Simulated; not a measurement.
**HfSiSe: straining the crystal, biaxial strain in the a-b plane**

An exercise on one series of results from a longer session: the logs are not shown, and one member is left open.

Computed with an electronic-structure code (DFT PBEsol, scalar-relativistic, plane waves, PAW, unless a step's input says otherwise).

2 further runs of the same task are left out: 2 set aside as unsound or not needed.

## Starting point

It takes space group P4/nmm (No. 129, tetragonal). The conventional cell has a = 3.573 Å, b = 3.573 Å, c = 8.274 Å, α = 90.00°, β = 90.00°, γ = 90.00°. Hf (site symmetry 4mm) has 5 Se at 2.73 to 3.03 Å and 4 Si at 2.77 Å in its first shell of neighbours. Si (site symmetry -4m2) is surrounded by 4 Si at 2.53 Å and 4 Hf at 2.77 Å. Se (site symmetry 4mm) is surrounded by 5 Hf at 2.73 to 3.03 Å.

Structure file:

```
CELL_PARAMETERS angstrom
3.57273 0.00000 0.00000
0.00000 3.57273 0.00000
0.00000 0.00000 8.27397
ATOMIC_POSITIONS crystal
Hf 0.00000 0.50000 0.25522
Hf 0.50000 0.00000 0.74478
Si 0.00000 0.00000 0.00000
Si 0.50000 0.50000 0.00000
Se 0.00000 0.50000 0.62088
Se 0.50000 0.00000 0.37912
```

This cell was relaxed beforehand with the same method: volume 17.60 Å³/atom, gap on the mesh none (metal).

Set-up of the first run:

Input file input.yaml:

```yaml
crystal:
  lattice:
    - [3.5727309232, 0.0, 0.0]
    - [0.0, 3.5727309232, 0.0]
    - [0.0, 0.0, 8.2739688987]
  atoms:
    - { symbol: Hf, position: [0.0, 0.5, 0.2552188296] }
    - { symbol: Hf, position: [0.5, 0.0, 0.7447811704] }
    - { symbol: Si, position: [0.0, 0.0, 0.0] }
    - { symbol: Si, position: [0.5, 0.5, 0.0] }
    - { symbol: Se, position: [0.0, 0.5, 0.6208751013] }
    - { symbol: Se, position: [0.5, 0.0, 0.3791248987] }
basis:
  ecutwfc: 420
kpoints:
  mp_grid: { grid: [10, 10, 4] }
hamiltonian:
  xc: pbesol
scf:
  occupations: { method: gaussian, width: 0.1 }
output:
  forces: true
  stress: true
  eigenvalues: true
```

On the command line:

```bash
dft run input.yaml --threads 1 --pin off --max-ram 2560MiB --backend cpu --events-out ev --progress --plain --runs-dir out
```

Among the steps run: The unstrained reference; The cell strained by -2.0 %; The cell strained by +2.0 %; Strain -4.0 %; The cell strained by +4.0 %; Strain -6.0 %; The cell strained by +6.0 %.

One table of the session follows, with a row left open; its other results are not shown here.

Lengths are those of the vectors of the cell that was run; stresses in GPa:

| strain (%) | ΔE (meV/atom) | a (Å) | b (Å) | c (Å) |
| --- | --- | --- | --- | --- |
| -6.0 | 83.8 | 3.358 | 3.358 | 9.377 |
| -4.0 | 35.4 | 3.430 | 3.430 | 8.959 |
| -2.0 | ? | ? | ? | ? |
| +0.0 | 0.0 | 3.573 | 3.573 | 8.274 |
| +2.0 | 9.5 | 3.644 | 3.644 | 8.116 |
| +4.0 | 37.5 | 3.716 | 3.716 | 8.009 |
| +6.0 | 82.4 | 3.787 | 3.787 | 7.924 |

Estimate the missing values for strain (%) = -2.0.

Worked estimate for «ΔE (meV/atom)». A straight line through the neighbours (-4.0, 35.4) and (0.0, 0.0) gives 35.4 + (0.0 − 35.4) × (-2.0 + 4.0) / (0.0 + 4.0) = 17.7; a parabola fitted to 4 rows on both sides gives 8.1.

The run gave: ΔE (meV/atom): 9.4; a (Å): 3.501; b (Å): 3.501; c (Å): 8.546. In «ΔE (meV/atom)» the line misses by +8.3 and the parabola by -1.3.

ΔE is over the unstrained cell. Stress in GPa, positive in compression, on the Cartesian axes of the input. 

Wall-clock times with 6 atoms in the input, where recorded: PBEsol single point, 23 s; PBEsol cell relaxation (6 runs), 2.8 to 4.8 min each. They ran on one thread of Arm Neoverse V2. Each time covers all that its run computed. The hosts were shared with other jobs. The program was a development build.
